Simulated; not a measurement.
**CoTePb2O6**

```
CELL_PARAMETERS angstrom
0.00000 4.00260 4.00260
4.00260 0.00000 4.00260
4.00260 4.00260 0.00000
ATOMIC_POSITIONS crystal
Co 0.00000 0.00000 0.00000
Te 0.50000 0.50000 0.50000
Pb 0.25000 0.25000 0.25000
Pb 0.75000 0.75000 0.75000
O 0.26145 0.73855 0.26145
O 0.26145 0.73855 0.73855
O 0.73855 0.26145 0.73855
O 0.73855 0.26145 0.26145
O 0.26145 0.26145 0.73855
O 0.73855 0.73855 0.26145
```

Atoms are numbered in the order listed.

The cell is COD entry 2002812, as deposited and not checked against the literature; nothing was relaxed.

Semilocal functionals without U often leave such compounds metallic or with too small a gap, and the real magnetic order may differ.

The program flagged that states of this open shell with less symmetry than the crystal's exist; other states may lie lower.

Spin–orbit coupling is left out, though it moves levels of the heavy atoms by tenths of an eV or more.

All numbers are computed: DFT, r2SCAN, all-electron LAPW, scalar-relativistic; DFT, r2SCAN, PAW with the program's default frozen-core files, scalar-relativistic.

For LAPW: a Γ-centred 6×6×6 k mesh, Fermi–Dirac smearing of 0.03 eV, basis error target 1 meV/atom, spin-polarised from start moments Co1 2 μB; the state reached keeps 12 of the cell's 48 symmetry operations, so equivalent points may differ. PAW takes a cutoff of 500 eV at this cell (files made with PBE, cores remade for this functional). The runs share mesh, smearing and spin set-up. Values come from LAPW unless marked.

```yaml
Pressure_at_this_cell: 10.2 kbar
Band_gap: 1.45 eV
Moment_of_the_cell: 3.00 μB
Moments_in_the_spheres: Co1 2.67, Te2 0.04, Pb3 0.00, O5 0.04 μB
Löwdin_charges_with_0.56_e_of_the_cell_spilling_out_of_the_atomic_basis_so_their_sizes_and_signs_hang_on_that_basis: Co1 1.38, Te2 2.79, Pb3 0.95, O5 -0.92 e
Bader_charges_from_the_PAW_run: Co1 +1.46, Te2 +3.48, Pb3 +1.46, O5 -1.31 e
Volume_per_atom: 12.82 Å³
```

Cost: of two timed runs behind this (inputs of 10 atoms), the shorter needed 4.4 min of wall time and the longer 41 min, on 4 threads of AMD EPYC 7R43 (Zen 3). Launch command: `dft run input.yaml --threads 4 --pin off --max-ram 16384MiB --backend cpu --events-out ev --progress --plain --runs-dir out`. The hosts were shared, so the times are rough. The program was a development build.
